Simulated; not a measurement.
## Li3Hg: strain and displacement

```xyz
4
Lattice="0.0000 3.2805 3.2805 3.2805 0.0000 3.2805 3.2805 3.2805 0.0000" Properties=species:S:1:pos:R:3 pbc="T T T"
Li    1.6402    1.6402    1.6402
Li    4.9207    4.9207    4.9207
Li    3.2805    3.2805    3.2805
Hg    0.0000    0.0000    0.0000
```

Atoms are numbered in the order listed.

The cell comes from COD entry 1539517, which wasn't checked; take it as a given geometry. It is an old determination, and later ones may differ.

No spin–orbit coupling, which matters for the heavy atoms here.

Method: DFT, LDA, all-electron LAPW, scalar-relativistic.

Settings: a Γ-centred 10×10×10 k mesh, Fermi–Dirac smearing of 0.08 eV, basis error target 0.5 meV/atom, no spin polarisation.

The unchanged cell is at -2.92 GPa.

In a metal, stresses and small energies carry noise from the k mesh.

x, y and z are the Cartesian axes of the cell as listed; fractional coordinates follow a strain, and an engineering shear is twice the off-diagonal strain component.

Q: One change gave: energy change +1 meV/atom; stress change (xx, yy, zz, yz, xz, xy) 0.03, 0.03, 0.03, 0.42, 0.42, 0.42 GPa, compression positive. Which change was it?
A. equal xy, yz and zx engineering shear strains of +2 %
B. equal xy, yz and zx engineering shear strains of +1 %
C. equal xy, yz and zx engineering shear strains of -2 %
D. equal xy, yz and zx engineering shear strains of -1 %

A: C. For equal xy, yz and zx engineering shear strains of -1 %: energy change under 1 meV/atom; stress change (xx, yy, zz, yz, xz, xy) 0.01, 0.01, 0.01, 0.20, 0.20, 0.20 GPa, compression positive. For equal xy, yz and zx engineering shear strains of +1 %: energy change under 1 meV/atom; stress change (xx, yy, zz, yz, xz, xy) 0.01, 0.01, 0.01, -0.19, -0.19, -0.19 GPa, compression positive. For equal xy, yz and zx engineering shear strains of +2 %: energy change +1 meV/atom; stress change (xx, yy, zz, yz, xz, xy) 0.02, 0.02, 0.02, -0.37, -0.37, -0.37 GPa, compression positive.

Cost: 5 timed runs behind this (inputs of 4 atoms) needed 13 to 40 s of wall time each (median 39 s), on one thread of Arm Neoverse V2 or Intel Xeon 6975P-C (Granite Rapids). Launch command: `dft run input.yaml --threads 1 --pin off --max-ram 4096MiB --backend cpu --events-out ev --progress --plain --runs-dir out`. The hosts were shared with other jobs. The program was a development build.
